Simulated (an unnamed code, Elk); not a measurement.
**Where the states of AgPt₃ lie**

```
CELL_PARAMETERS angstrom
3.90000 0.00000 0.00000
0.00000 3.90000 0.00000
0.00000 0.00000 3.90000
ATOMIC_POSITIONS crystal
Ag 0.00000 0.00000 0.00000
Pt 0.00000 0.50000 0.50000
Pt 0.50000 0.00000 0.50000
Pt 0.50000 0.50000 0.00000
```

The geometry is COD entry 1509516, unchecked; take it as a test cell. It is an old determination, and later ones may differ.

Spin polarisation is left out, and whether a magnetic state lies lower isn't shown here.

No spin–orbit coupling, which matters for the heavy atoms here.

Level of theory: Elk 11.2.3 with local patches, DFT, PBE, all-electron APW+lo, Dirac cores, scalar-relativistic bands.

Sampling and basis: a Γ-centred 8×8×8 k mesh, Fermi–Dirac smearing of 0.0816 eV, R·Kmax = 8 on the mean sphere radius, lmax = 10, no spin polarisation; the unnamed code's LAPW agrees with Elk's plain run of this crystal in finding no gap (where the two part, Elk's levels and gaps are left out).

States per eV and cell, averaged over 0.4 eV, from -9.8 to 5.9 eV, with energies (bin centres) from the Fermi level; empty bins are left out. The partial columns, the largest 3 alone, are parts inside the muffin-tin spheres by angular momentum, or the part between the spheres (interstitial), summed over atoms of an element.

| E (eV) | total | Pt d | Ag d | interstitial |
| --- | --- | --- | --- | --- |
| -9.7 | 0.07 | 0.00 | 0.00 | 0.03 |
| -9.3 | 0.19 | 0.00 | 0.00 | 0.09 |
| -8.9 | 0.28 | 0.00 | 0.00 | 0.14 |
| -8.5 | 0.37 | 0.01 | 0.00 | 0.18 |
| -8.1 | 0.50 | 0.02 | 0.01 | 0.24 |
| -7.7 | 0.74 | 0.06 | 0.02 | 0.34 |
| -7.4 | 1.44 | 0.25 | 0.15 | 0.57 |
| -7.0 | 2.49 | 0.63 | 0.48 | 0.82 |
| -6.6 | 4.93 | 1.60 | 1.22 | 1.43 |
| -6.2 | 6.40 | 2.42 | 1.73 | 1.64 |
| -5.8 | 6.09 | 2.51 | 1.79 | 1.41 |
| -5.4 | 5.47 | 2.05 | 1.95 | 1.18 |
| -5.0 | 5.54 | 2.01 | 2.15 | 1.11 |
| -4.7 | 5.92 | 2.51 | 2.05 | 1.08 |
| -4.3 | 6.24 | 2.97 | 1.79 | 1.12 |
| -3.9 | 8.45 | 4.58 | 2.03 | 1.40 |
| -3.5 | 6.36 | 3.75 | 1.17 | 1.07 |
| -3.1 | 6.09 | 3.62 | 1.12 | 0.98 |
| -2.7 | 5.65 | 3.45 | 1.05 | 0.84 |
| -2.3 | 4.20 | 2.78 | 0.59 | 0.59 |
| -2.0 | 4.42 | 3.24 | 0.43 | 0.54 |
| -1.6 | 4.79 | 3.75 | 0.37 | 0.49 |
| -1.2 | 6.13 | 4.85 | 0.66 | 0.47 |
| -0.8 | 7.24 | 5.62 | 1.01 | 0.46 |
| -0.4 | 4.51 | 3.54 | 0.49 | 0.32 |
| 0.0 | 3.13 | 2.45 | 0.21 | 0.27 |
| 0.4 | 2.67 | 2.10 | 0.15 | 0.23 |
| 0.7 | 1.83 | 1.19 | 0.15 | 0.27 |
| 1.1 | 1.25 | 0.58 | 0.14 | 0.27 |
| 1.5 | 0.68 | 0.26 | 0.06 | 0.19 |
| 1.9 | 0.50 | 0.21 | 0.03 | 0.14 |
| 2.3 | 0.83 | 0.43 | 0.03 | 0.19 |
| 2.7 | 1.09 | 0.53 | 0.03 | 0.26 |
| 3.1 | 1.27 | 0.55 | 0.05 | 0.33 |
| 3.4 | 1.23 | 0.47 | 0.05 | 0.35 |
| 3.8 | 1.03 | 0.36 | 0.05 | 0.30 |
| 4.2 | 0.93 | 0.30 | 0.04 | 0.28 |
| 4.6 | 0.86 | 0.26 | 0.04 | 0.27 |
| 5.0 | 0.83 | 0.22 | 0.03 | 0.26 |
| 5.4 | 0.81 | 0.19 | 0.03 | 0.26 |
| 5.8 | 0.98 | 0.24 | 0.05 | 0.27 |

Q: Which of the resolved shells contributes most within 0.3 eV of the Fermi level?

A: Pt d, with 79 % of all states there; Ag d follows with 6 %.

Q: Where is the centre of the filled Pt d states between -15 eV and the top of the filled states?

A: -3.04 eV from the Fermi level.

Wall time with 4 atoms in the input: unnamed code, 69 s, on one thread (processor not recorded). Time covers all that its run computed. The unnamed code was a development build.
